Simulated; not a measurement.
A sound run on GdP (Fm-3m), parallel moments (DFT, PBE, PAW with the program's default frozen-core files, scalar-relativistic):

```yaml
crystal:
  lattice:
    - [0.0, 2.8699375197, 2.8699375197]
    - [-2.8699375197, 2.8699375197, 0.0]
    - [-2.8699375197, -2.8699375197, 5.7398750394]
  atoms:
    - { symbol: Gd, position: [0.0, 0.0, 0.0], spin: 7.0 }
    - { symbol: Gd, position: [0.0, 0.5, 0.5], spin: 7.0 }
    - { symbol: P, position: [0.5, 0.25, 0.75] }
    - { symbol: P, position: [0.5, 0.75, 0.25] }
magnetization:
  spin_polarized: true
kpoints:
  mp_grid: { grid: [8, 8, 8] }
scf:
  occupations: { method: fermi_dirac, width: 0.05 }
hamiltonian:
  xc: pbe
  pseudopotentials: { kind: paw }
output:
  forces: true
  stress: true
  eigenvalues: true
  populations: true
  write_density: true
  write_potential: true
  elf: true
  volumetric_format: npy
```

It converged in 11 iterations. Site moments (μB): Gd1 6.94, Gd2 6.94, P3 -0.07, P4 -0.07. Cell moment 13.98 μB. Pressure -0.27 GPa.

The input is then changed, output keys apart:

```diff
+  eigensolver: { kind: davidson }
```

Question: What does the program do with it?

Answer: Self-consistency was reached. Free energy -20182.3085 eV against -20182.3085 eV, cell moment 13.98 μB, pressure -0.27 GPa. The change did no harm here: the energy is that of the sound run to 1 meV per atom.
```
Gd: projections on atomic orbitals take those of the free atom [Kr 4d10] 4f7 5s2 5p6 5d1 6s2, of charge +0.00 (hamiltonian.pseudopotentials.projection_atoms); the dataset's partial waves leave at most 2.5e-4 of an orbital's norm unspanned inside its sphere
Engine: dft
Pseudopotentials: kind: paw
Pseudopotential: Gd, paw, valence charge 18, recommended cutoff 420 eV (normal), Gd.paw
Pseudopotential: P, paw, valence charge 5, recommended cutoff 420 eV (normal), P.paw
Functional definition: PBE
  parameter kappa = 0.804
  parameter beta = 0.06672455060314922
  exchange = pbe_x(kappa = kappa, mu = beta*pi^2/3)
  correlation = pbe_c(beta = beta)
Crystal: 4 atoms, lattice volume = 94.553 Å³
Basis set: ecut = 420 eV, 1853 PW (Γ), exchange–correlation on 60×60×96 points (8 copies of the dense FFT grid, shifted against one another)
Bands: 36, of which v1, the nominal top of the filled ones, is band 23 counted from 1 (22 counted from 0)
Symmetry: 24 space group operations
Space group: Fm-3m (ITA 225), of the structure as read, at distance tolerance 4.6e-5 Å
Magnetic group: BNS 225.116 (UNI 1618), of the structure as read, at distance tolerance 4.6e-5 Å
k-points: 65 of 512
[...]
--- Stress (GPa, compression-positive) ---
       -0.270654      -0.014791       0.014791
       -0.014791      -0.270654       0.014791
        0.014791       0.014791      -0.270654
  P = ⅓ Tr σ = -0.2707 GPa (-2.707 kbar)
--- Band table (eV; the first three rows and the last of 130) ---
  k-point 0 ↑: bands = ["-33.5505", "-33.5368", "-11.1576", "-10.8967", "-10.8967", "-10.8684", "-10.8682", "-10.8682", "0.7367", "2.3832", "6.7636", "6.8131", "6.8131", "6.8131", "6.8675", "6.8906", "6.8906", "6.8980", "6.9387", "6.9387", "6.9494", "6.9494", "6.9495", "6.9520", "6.9784", "8.8833", "8.8833", "11.6393", "11.6393", "11.6394", "12.2884", "12.2885", "12.2885", "13.0571", "13.0571", "15.0520"]
  k-point 1 ↑: bands = ["-33.5500", "-33.5374", "-11.1471", "-10.8956", "-10.8956", "-10.8799", "-10.8693", "-10.8693", "0.7868", "2.2978", "6.7646", "6.8110", "6.8162", "6.8162", "6.8687", "6.8919", "6.8919", "6.9007", "6.9323", "6.9323", "6.9470", "6.9470", "6.9496", "6.9519", "7.1119", "8.9412", "8.9412", "11.1681", "11.3051", "11.3051", "12.4047", "12.4047", "12.5370", "13.4154", "13.4154", "14.5580"]
  k-point 2 ↑: bands = ["-33.5485", "-33.5389", "-11.1169", "-10.9125", "-10.8925", "-10.8925", "-10.8724", "-10.8724", "0.9327", "2.0719", "6.7692", "6.8051", "6.8256", "6.8256", "6.8724", "6.8939", "6.8939", "6.8978", "6.9174", "6.9174", "6.9403", "6.9403", "6.9499", "6.9517", "7.4937", "9.1120", "9.1120", "10.3775", "10.7515", "10.7515", "12.6233", "12.6233", "12.7872", "13.9899", "14.1667", "14.1667"]
  k-point 64 ↓: bands = ["-30.4705", "-30.4679", "-8.9607", "-8.8874", "-8.8442", "-8.7544", "-8.7185", "-8.6932", "1.9793", "2.2415", "7.6808", "8.6246", "9.0142", "9.1155", "9.2690", "9.6547", "11.7954", "11.9744", "12.0108", "12.0674", "12.0722", "12.0735", "12.1228", "12.1275", "12.1314", "12.1404", "12.1643", "12.1730", "12.2247", "12.2923", "13.1981", "14.7276", "14.9191", "16.3347", "16.4376", "16.5311"]
--- Löwdin populations: 4 sites ---
  site symbol       q [e]    m [muB]
     0     Gd     17.5754     7.0899
     1     Gd     17.5754     7.0899
     2      P      5.3865    -0.1047
     3      P      5.3865    -0.1047
  spilling = 0.001653 (of n_electrons = 46.000000)
```

Run times: of two timed runs behind this (inputs of 4 atoms), the shorter needed 40 s of wall time and the longer 44 s, on 2 threads of Arm Neoverse N1. Launch command: `dft run input.yaml --threads 2 --pin off --max-ram 6144MiB --backend cpu --events-out ev --progress --plain --runs-dir out`. The hosts were shared with other jobs. The program was a development build.
